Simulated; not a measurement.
# CuPd (Skaergaardite) (Pm-3m): a series of runs

Runs on CuPd (Skaergaardite). Level: LDA. Tasks: single point, equation of state.

Everything below comes from runs of the program. Logs are shortened: lines on timing, memory, paths and dates and some standing lists are left out, and cuts for length are marked.

## Step 1: The crystal as given

The structure is cubic, space group Pm-3m (No. 221). Conventional cell: a = 2.988 Å, b = 2.988 Å, c = 2.988 Å, α = 90.00°, β = 90.00°, γ = 90.00°. Pd (site symmetry m-3m) is surrounded by 8 Cu at 2.59 Å. Cu (site symmetry m-3m) has 8 Pd at 2.59 Å as nearest neighbours.

## Step 2: Single point, LDA, 12.54 Å³/atom (volume scaled by 0.94)

Input file input.yaml:

```yaml
crystal:
  lattice:
    - [2.9270032928, 0.0, 0.0]
    - [0.0, 2.9270032928, 0.0]
    - [0.0, 0.0, 2.9270032928]
  atoms:
    - { symbol: Pd, position: [0.5, 0.5, 0.5] }
    - { symbol: Cu, position: [0.0, 0.0, 0.0] }
kpoints:
  mp_grid: { grid: [9, 9, 9] }
scf:
  occupations: { method: fermi_dirac, width: 0.05 }
hamiltonian:
  xc: lda
  pseudopotentials: { kind: all_electron, lapw: { basis_error: 0.001 } }
output:
  forces: true
  stress: true
  eigenvalues: true
```

Potentials or basis: all-electron LAPW, scalar-relativistic.

Run with:

```bash
$ dft run input.yaml --threads 1 --pin off --max-ram 3072MiB --backend cpu --events-out ev --progress --plain --runs-dir out
```

What it wrote:

```text
Warning: RAYON_NUM_THREADS=1 ignored (pool sized by the plan → 1); use --threads N
LAPW: plane waves up to 9.023 Å⁻¹, error target 1.0e-3 eV per atom; small_component_spin mean_spin; Cu in spheres of 1.251 Å, 19 of its electrons in bands, Dirac shells []; Pd in spheres of 1.284 Å, 28 of its electrons in bands, Dirac shells [] (how accurate: hamiltonian.pseudopotentials.lapw.basis_error, Limitations)
Engine: dft, x86_64-unknown-linux-gnu
Pseudopotentials: kind: all_electron
Pseudopotential: Pd, LAPW, valence charge 28, lapw/all_electron/scalar/gaussian/Pd, Koelling and Harmon's equation, gaussian nucleus
Pseudopotential: Cu, LAPW, valence charge 19, lapw/all_electron/scalar/gaussian/Cu, Koelling and Harmon's equation, gaussian nucleus
Functional definition: SPW92
  exchange = slater_x
  correlation = pw_c
Crystal: 2 atoms, lattice volume = 25.077 Å³
Basis set: ecut = 310.1995369589351 eV, 305 PW (Γ), exchange–correlation at level 2
Bands: 29, of which v1, the nominal top of the filled ones, is band 24 counted from 1 (23 counted from 0)
Symmetry: 48 space group operations
Space group: Pm-3m (ITA 221), of the structure as read, at distance tolerance 2.9e-5 Å
k-points: 35 of 729
Non-local potential: Pd, projectors of the file, none
Non-local potential: Cu, projectors of the file, none
Initial density: superposition of atomic densities (chi_scale 0.1, normalization cell, long waves kept (reshape's long-wave potential 0.00 eV rms))
Initial wavefunctions: plane waves of lowest kinetic energy (no species holds an atomic orbital)
Functional: x = slater, c = lda
iter 1 solved again at ethr=3.00e-3 eV; its pass at ethr=1.00e-1 eV (dr2=1.41e0 eV) is discarded
SCF iter   1: F=—  HF=-182145.778113 eV  |F-HF|=—  |Δ(HF+E_count)|=         —  Δρ=7.65e-2  dr2=1.41e0  ethr=3.00e-3  ⟨swp⟩=2.0  Hψ=6678  notcnv=0
preconditioner: auto → none  [metal: Δε(μ)=0.016 eV  Ē_g=11.861 eV  σ=0.050 eV  W_gap=0.08  n_scr=6 (ndim 8)  ℏωp=34.0 eV  f_vac=0.000  D(μ)=2.82/eV (n_scr^D=32)  sad-step TF]
iter 2 solved again at ethr=3.04e-5 eV; its pass at ethr=3.00e-3 eV (dr2=1.43e-2 eV) is discarded
SCF iter   2: F=—  HF=-182144.565162 eV  |F-HF|=—  |Δ(HF+E_count)|=    1.21e0  Δρ=1.27e-2  dr2=1.43e-2  ethr=3.04e-5  ⟨swp⟩=2.0  Hψ=5073  notcnv=0
SCF iter   3: F=—  HF=-182143.799299 eV  |F-HF|=—  |Δ(HF+E_count)|=   7.66e-1  Δρ=1.70e-2  dr2=7.29e-2  ethr=3.04e-5  ⟨swp⟩=3.0  Hψ=3438  notcnv=0
SCF iter   4: F=—  HF=-182143.728942 eV  |F-HF|=—  |Δ(HF+E_count)|=   7.04e-2  Δρ=1.27e-2  dr2=5.38e-2  ethr=3.04e-5  ⟨swp⟩=3.0  Hψ=3220  notcnv=0
SCF iter   5: F=—  HF=-182143.703875 eV  |F-HF|=—  |Δ(HF+E_count)|=         —  Δρ=4.40e-3  dr2=6.62e-3  ethr=3.04e-5  ⟨swp⟩=2.0  Hψ=2758  notcnv=0
the basis was enlarged: its passes take 40.4 KiB over the memory plan, 1 of 1 planned eigensolver slots
SCF iter   6: F=—  HF=-182143.700816 eV  |F-HF|=—  |Δ(HF+E_count)|=   3.06e-3  Δρ=6.80e-4  dr2=1.27e-4  ethr=1.41e-5  ⟨swp⟩=2.0  Hψ=2822  notcnv=0
SCF iter   7: F=—  HF=-182143.700787 eV  |F-HF|=—  |Δ(HF+E_count)|=   2.86e-5  Δρ=9.85e-5  dr2=1.81e-6  ethr=2.69e-7  ⟨swp⟩=2.0  Hψ=2884  notcnv=0
SCF iter   8: F=—  HF=-182143.700787 eV  |F-HF|=—  |Δ(HF+E_count)|=   6.35e-7  Δρ=1.94e-5  dr2=9.86e-8  ethr=3.85e-9  ⟨swp⟩=2.0  Hψ=2884  notcnv=0
SCF iter   9: F=-182143.700787 eV  HF=-182143.700787 eV  |F-HF|=7.57e-10  |Δ(HF+E_count)|=   6.02e-8  Δρ=1.37e-6  dr2=3.50e-10  ethr=2.10e-10  ⟨swp⟩=2.0  Hψ=2884  notcnv=0
SCF 1 converged in 9 iterations: F = -182143.700787 eV  dr2 = 3.50e-10
SCF converged after 9 iterations
Free energy (F): -182143.700787 eV
Harris-Foulkes:  -182143.700787 eV  (|F-HF|=7.57e-10)
Internal energy: -182143.687160 eV  (E = F + TS)
E sigma→0 (E₀):  -182143.693974 eV
Entropy (-TS):   -0.013626 eV (-6.813 meV/atom)
Fermi energy:    20.005413 eV
--- Per-component energies (eV) ---
  E_band       = -3455.684030
  E_kinetic    = 188842.824646
  E_xc         = -5564.021645
  E_electrostatic = -365422.490161  (all electrons and nuclei)
  E_smearing   = -0.013626  (= −TS)
  E_closure    = 0.000000  (closes the sum)
  E_atoms      = -182133.661849  (free atoms, spherical and without spin; not in F)
  Σ components = -182143.700787   (vs F -182143.700787, Δ=0.00e0)
  Basis errors (estimates in eV, not in F): energy 2.7e-4 per atom: plane waves 2.3e-4 (1.2e-4 summed), levels above the bands 1.3e-95, relativity 3.6e-9, radial functions 3.7e-5, core shells 4.7e-7; eigenvalues (radial functions only) 1.2e-6; not estimated: angular momenta, meshes, grids; target (lapw.basis_error) 1.0e-3; muffin-tin radii Cu 1.251 Å, Pd 1.284 Å
--- Forces (eV/Å), atoms counted from 1 ---
  atom   1  Pd    -0.00000000     0.00000000     0.00000000
  atom   2  Cu    -0.00000000     0.00000000     0.00000000
  max |Σ_I F_I| component: 5.19e-30 eV/Å
--- Stress (GPa, compression-positive) ---
        0.616498      -0.000000       0.000000
       -0.000000       0.616498       0.000000
        0.000000       0.000000       0.616498
  P = ⅓ Tr σ = 0.6165 GPa (6.165 kbar)
--- Band table (eV; the first three rows and the last of 35) ---
  k-point 0: bands = ["-304.3227", "-304.3227", "-304.3227", "-304.3175", "-304.3175", "-91.0097", "-63.7267", "-48.8335", "-48.8335", "-48.8335", "-29.4843", "-29.4843", "-29.4843", "11.7215", "15.0458", "15.0458", "17.3408", "17.3408", "17.3408", "18.8196", "18.8196", "19.9018", "19.9018", "19.9018", "29.1299", "29.1299", "29.1299", "36.7035", "36.7035"]
  k-point 1: bands = ["-304.3227", "-304.3227", "-304.3227", "-304.3175", "-304.3175", "-91.0096", "-63.7258", "-48.8348", "-48.8334", "-48.8334", "-29.4983", "-29.4833", "-29.4833", "11.9708", "15.1482", "15.1772", "17.3388", "17.3388", "17.4084", "18.7103", "18.8628", "19.6591", "19.6591", "19.8259", "27.7935", "29.6505", "29.6505", "36.4766", "37.0690"]
  k-point 2: bands = ["-304.3227", "-304.3227", "-304.3227", "-304.3175", "-304.3175", "-91.0094", "-63.7235", "-48.8379", "-48.8331", "-48.8331", "-29.5339", "-29.4807", "-29.4807", "12.6840", "15.4435", "15.5075", "17.3504", "17.3504", "17.6022", "18.3965", "18.9813", "19.0929", "19.0929", "19.6113", "25.3185", "31.0404", "31.0404", "35.9278", "37.0434"]
  k-point 34: bands = ["-304.3227", "-304.3227", "-304.3227", "-304.3175", "-304.3175", "-91.0079", "-63.7034", "-48.8425", "-48.8425", "-48.8425", "-29.5771", "-29.5771", "-29.5771", "15.6579", "15.7994", "15.7994", "17.1215", "17.1215", "17.1347", "18.6825", "18.6825", "19.7561", "19.7561", "26.1231", "27.0225", "27.8592", "27.8592", "30.4369", "30.4369"]
```

Wall time 7 s (1 thread of Intel Xeon 6975P-C (Granite Rapids), shared host); peak memory 0.36 GiB.

Results:

```yaml
Free_energy: -182143.7008 eV
Pressure: 0.6 GPa
Band_gap_on_the_k_mesh: none (metal or under the smearing width)
```

## Step 3: Single point, LDA, 12.81 Å³/atom (volume scaled by 0.96)

Changes to input.yaml since step 2:

```diff
@@ -2,5 +2,5 @@
   lattice:
-    - [2.9270032928, 0.0, 0.0]
-    - [0.0, 2.9270032928, 0.0]
-    - [0.0, 0.0, 2.9270032928]
+    - [2.9476166712, 0.0, 0.0]
+    - [0.0, 2.9476166712, 0.0]
+    - [0.0, 0.0, 2.9476166712]
   atoms:
```

Potentials or basis: all-electron LAPW, scalar-relativistic.

Run with:

```bash
$ dft run input.yaml --threads 1 --pin off --max-ram 3072MiB --backend cpu --events-out ev --progress --plain --runs-dir out
```

Wall time 7.1 s (1 thread of Intel Xeon 6975P-C (Granite Rapids), shared host); peak memory 0.37 GiB.

The run converged. Its results:

```
Free energy            : -182143.6957 eV
Pressure               : -3.6 GPa
Band gap on the k mesh : none (metal or under the smearing width)
```

## Step 4: Single point, LDA, 13.07 Å³/atom (volume scaled by 0.98)

Changes to input.yaml since step 3:

```diff
@@ -2,5 +2,5 @@
   lattice:
-    - [2.9476166712, 0.0, 0.0]
-    - [0.0, 2.9476166712, 0.0]
-    - [0.0, 0.0, 2.9476166712]
+    - [2.9679457045, 0.0, 0.0]
+    - [0.0, 2.9679457045, 0.0]
+    - [0.0, 0.0, 2.9679457045]
   atoms:
```

Run with:

```bash
$ dft run input.yaml --threads 1 --pin off --max-ram 3072MiB --backend cpu --events-out ev --progress --plain --runs-dir out
```

It took 7.8 s on 1 thread of Intel Xeon 6975P-C (Granite Rapids), shared host; peak memory 0.36 GiB.

It converged, with:

| Item | Value |
| --- | --- |
| Free energy | -182143.6776 eV |
| Pressure | -7.2 GPa |
| Band gap on the k mesh | none (metal or under the smearing width) |

## Step 5: Single point, LDA, 13.34 Å³/atom

Changes to input.yaml since step 4:

```diff
@@ -2,5 +2,5 @@
   lattice:
-    - [2.9679457045, 0.0, 0.0]
-    - [0.0, 2.9679457045, 0.0]
-    - [0.0, 0.0, 2.9679457045]
+    - [2.988, 0.0, 0.0]
+    - [0.0, 2.988, 0.0]
+    - [0.0, 0.0, 2.988]
   atoms:
```

Run with:

```bash
$ dft run input.yaml --threads 1 --pin off --max-ram 3072MiB --backend cpu --events-out ev --progress --plain --runs-dir out
```

Wall time 7.8 s (1 thread of Intel Xeon 6975P-C (Granite Rapids), shared host); peak memory 0.36 GiB.

Results (log left out):

| Quantity | Value |
| --- | --- |
| Free energy | -182143.6480 eV |
| Pressure | -10.5 GPa |
| Band gap on the k mesh | none (metal or under the smearing width) |

## Step 6: Single point, LDA, 13.61 Å³/atom (volume scaled by 1.02)

Changes to input.yaml since step 5:

```diff
@@ -2,5 +2,5 @@
   lattice:
-    - [2.988, 0.0, 0.0]
-    - [0.0, 2.988, 0.0]
-    - [0.0, 0.0, 2.988]
+    - [3.0077886562, 0.0, 0.0]
+    - [0.0, 3.0077886562, 0.0]
+    - [0.0, 0.0, 3.0077886562]
   atoms:
```

Potentials or basis: all-electron LAPW, scalar-relativistic.

Run with:

```bash
$ dft run input.yaml --threads 1 --pin off --max-ram 3072MiB --backend cpu --events-out ev --progress --plain --runs-dir out
```

Wall time 7.3 s (1 thread of Intel Xeon 6975P-C (Granite Rapids), shared host); peak memory 0.37 GiB.

It converged, with:

```yaml
Free_energy: -182143.6084 eV
Pressure: -13.3 GPa
Band_gap_on_the_k_mesh: none (metal or under the smearing width)
```

## Step 7: Single point, LDA, 13.87 Å³/atom (volume scaled by 1.04)

Changes to input.yaml since step 6:

```diff
@@ -2,5 +2,5 @@
   lattice:
-    - [3.0077886562, 0.0, 0.0]
-    - [0.0, 3.0077886562, 0.0]
-    - [0.0, 0.0, 3.0077886562]
+    - [3.0273202986, 0.0, 0.0]
+    - [0.0, 3.0273202986, 0.0]
+    - [0.0, 0.0, 3.0273202986]
   atoms:
```

Run with:

```bash
$ dft run input.yaml --threads 1 --pin off --max-ram 3072MiB --backend cpu --events-out ev --progress --plain --runs-dir out
```

Wall time 7.1 s (1 thread of Intel Xeon 6975P-C (Granite Rapids), shared host); peak memory 0.36 GiB.

The run converged. Its results:

```
Free energy            : -182143.5601 eV
Pressure               : -15.7 GPa
Band gap on the k mesh : none (metal or under the smearing width)
```

## Step 8: Single point, LDA, 14.14 Å³/atom (volume scaled by 1.06)

Changes to input.yaml since step 7:

```diff
@@ -2,5 +2,5 @@
   lattice:
-    - [3.0273202986, 0.0, 0.0]
-    - [0.0, 3.0273202986, 0.0]
-    - [0.0, 0.0, 3.0273202986]
+    - [3.0466031134, 0.0, 0.0]
+    - [0.0, 3.0466031134, 0.0]
+    - [0.0, 0.0, 3.0466031134]
   atoms:
```

Run with:

```bash
$ dft run input.yaml --threads 1 --pin off --max-ram 3072MiB --backend cpu --events-out ev --progress --plain --runs-dir out
```

Wall time 7.1 s (1 thread of Intel Xeon 6975P-C (Granite Rapids), shared host); peak memory 0.36 GiB.

It converged, with:

- Free energy: -182143.5042 eV
- Pressure: -17.8 GPa
- Band gap on the k mesh: none (metal or under the smearing width)

## Step 9: Equation of state, LDA

Potentials or basis: all-electron LAPW, scalar-relativistic.

No new run: the results of the series are fitted here.

Results:

```
Equilibrium volume : 12.58 Å³/atom (rough: see the caveat)
Bulk modulus       : 207 GPa (rough)
```

Energy against volume, from the lowest point:
| volume (Å³/atom) | energy (meV/atom) |
| --- | --- |
| 12.538 | 0.00 |
| 12.805 | 2.54 |
| 13.072 | 11.61 |
| 13.339 | 26.41 |
| 13.605 | 46.20 |
| 13.872 | 70.34 |
| 14.139 | 98.29 |

Caveat: the minimum lies near or beyond the end of the volumes run.
